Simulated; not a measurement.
All cells below were computed with r2SCAN (plane-wave PAW, no spin polarisation, atoms fixed as given).

Question: Which of them gave these results: gap on the mesh 5.50 eV, pressure 0.3 GPa, largest force 0.09 eV/Å, largest positive Bader charge +2.17 e?
A.
CaTiO3 (500 eV, 6×6×6 mesh on the cell that ran, as a rule the primitive one, fermi-dirac 0.1 eV)
Space group Cmmm (No. 65). a = 5.345 Å, b = 5.410 Å, c = 3.808 Å, α = 90.00°, β = 90.00°, γ = 90.00°
```tsv
atom	site	symmetry	x	y	z
Ca	2b	mmm	0.5000	0.0000	0.0000
Ti	2d	mmm	0.0000	0.0000	0.5000
O	2a	mmm	0.0000	0.0000	0.0000
O	4f	..2/m	0.2500	0.2500	0.5000
```
B.
Cs2LiYCl6 (500 eV, 4×4×4 mesh on the cell that ran, as a rule the primitive one, fermi-dirac 0.1 eV)
```cif
data_structure
_symmetry_space_group_name_H-M 'Fm-3m'
_symmetry_Int_Tables_number 225
_cell_length_a 10.4765
_cell_length_b 10.4765
_cell_length_c 10.4765
_cell_angle_alpha 90.000
_cell_angle_beta 90.000
_cell_angle_gamma 90.000
_cell_volume 1149.88
loop_
_atom_site_label
_atom_site_type_symbol
_atom_site_symmetry_multiplicity
_atom_site_Wyckoff_symbol
_atom_site_fract_x
_atom_site_fract_y
_atom_site_fract_z
_atom_site_occupancy
Y1 Y 4 a 0.00000 0.00000 0.00000 1
Cl1 Cl 24 e 0.25046 0.00000 0.00000 1
Li1 Li 4 b 0.50000 0.00000 0.00000 1
Cs1 Cs 8 c 0.25000 0.75000 0.75000 1
```
C.
CuF2 (500 eV, 6×6×7 mesh on the cell that ran, as a rule the primitive one, gaussian 0.0154 eV)
```cif
data_structure
_symmetry_space_group_name_H-M 'P2_1/c'
_symmetry_Int_Tables_number 14
_cell_length_a 3.3344
_cell_length_b 4.5597
_cell_length_c 5.3664
_cell_angle_alpha 90.000
_cell_angle_beta 121.437
_cell_angle_gamma 90.000
_cell_volume 69.61
loop_
_atom_site_label
_atom_site_type_symbol
_atom_site_symmetry_multiplicity
_atom_site_Wyckoff_symbol
_atom_site_fract_x
_atom_site_fract_y
_atom_site_fract_z
_atom_site_occupancy
Cu1 Cu 2 a 0.00000 0.00000 0.00000 1
F1 F 4 e 0.25600 0.30000 0.30000 1
```

Answer: B. The others gave CaTiO3: gap 2.37 eV, 7.9 GPa; CuF2: no gap, -2.7 GPa.

Origins: Cs2LiYCl6, a database entry at a rescaled volume; CaTiO3, a database entry at a rescaled volume; CuF2, a database entry at a rescaled volume. Caveats for one or more cells: many states at the Fermi level without spin polarisation, so a magnetic state may lie lower.

Timing: 3 timed runs behind this (inputs of 6 to 10 atoms) took 78 s to 2.4 min of wall time each, on one thread (processor not recorded). The program was a development build.
